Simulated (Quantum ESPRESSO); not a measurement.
# CuO (Tenorite) under changes of volume

One of the cells (10.135 Å³/atom); the others are scaled copies at fixed shape and fractional positions:

```
Cu O
1.0
     2.34185   -1.71130    0.00000
     2.34185    1.71130    0.00000
    -0.85003    0.00000    5.05787
Cu O
2 2
Direct
  0.50000 0.00000 0.50000
  0.00000 0.50000 0.00000
  0.41840 0.58160 0.75000
  0.58160 0.41840 0.25000
```

```yaml
Program: Quantum ESPRESSO 7.5
Functional: PBE
Potentials_or_basis: GBRV 1.5 PBE
Cutoff: 612 eV
Density_cutoff: 4898 eV
k_mesh: 10 × 10 × 5
Occupations: fermi-dirac, width 0.05 eV
Spin: no spin polarisation
```

```csv
volume (Å³/atom),energy over the lowest point (meV/atom),pressure (GPa),largest force (eV/Å)
9.527,58.50,19.6,0.020
9.730,35.83,14.5,0.099
9.932,19.24,10.0,0.172
10.135,8.11,5.9,0.239
10.338,?,?,?
10.540,0.00,-1.0,0.356
10.743,2.07,-3.9,0.408
```

Problem. What does the run at 10.338 Å³/atom give?

Solution. Energy over the lowest point 1.88 meV/atom; pressure 2.3 GPa; largest force 0.300 eV/Å.

Worked out: A Birch-Murnaghan fit of order 3 (a polynomial in V^(-2/3)) to the other rows has its minimum at 10.53 Å³/atom with B0 = V·E''(V) = 163 GPa and B' = 4.6 at fixed shape and positions, which overstates the stiffness. It gives 1.85 meV/atom at 10.338 Å³/atom, against the run's 1.88, and -dE/dV = 3.1 GPa, against 2.3.

Energies are extrapolated to zero smearing.

Caveats: the run has no spin polarisation.

Time and hardware: 7 timed runs behind this (PBE single point; inputs of 4 atoms) took 2 to 2.4 min of wall time each (median 2.2 min), on one thread of Intel Xeon at 2.8 GHz (Skylake/Cascade Lake). Launch command: `OMP_NUM_THREADS=1 pw.x -in pw.in > pw.out`. The hosts were shared, so the times are rough.
